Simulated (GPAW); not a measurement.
Runs of GPAW 26.7.0 on TiAl. It takes space group P-6m2 (No. 187, hexagonal). Conventional cell: a = 2.867 Å, b = 2.867 Å, c = 4.678 Å, α = 90.00°, β = 90.00°, γ = 120.00°. Ti (site symmetry -6m2) is surrounded by 6 Al at 2.87 Å and 6 Ti at 2.87 Å. Around Al (site symmetry -6m2) lie 6 Ti at 2.87 Å and 6 Al at 2.87 Å. The cell comes from a database or a generator and needn't be the stable form of this composition.

```tsv
level	gap on the mesh (eV)	pressure (GPa)	relaxed volume (Å³/atom)
PBEsol+D3	none	-0.1	(b)
PBEsol	none	0.1	16.18
PBEsol+D4	none	0.0	15.97
PBEsol+D3(BJ)+ATM	none	-0.1	15.63
PBEsol+D3(BJ)	none	-0.1	(a)
```

Alike in all rows: task relaxation of cell and atoms; potentials or basis PAW data sets generated in the run's folder for this functional, pw; no spin polarisation; cell relaxed; k mesh 9 × 9 × 5; cutoff (eV) 600; smearing fermi-dirac 0.05 eV.

Problem. Estimate the missing entries.

Solution. (a) 15.52; (b) 15.68.

Caveats: the real-space grid changes only in steps as the cell moves; pairwise dispersion overbinds metals, which lowers pressure and volume (some runs).

A k mesh can miss the band edges.

A gap of «none» marks a metal or a gap under the smearing width.

Not every run made on this cell is shown here.

Timing: 5 timed runs behind this (inputs of 2 atoms) took 42 to 72 s of wall time each (median 69 s), on one thread of Arm Neoverse V2. For example: PBEsol cell relaxation, 42 s; PBEsol+D4 cell relaxation, 56 s; PBEsol+D3(BJ) cell relaxation, 69 s; PBEsol+D3 cell relaxation, 70 s. The times give a sense of scale, and aren't a controlled comparison. The hosts were shared with other jobs.
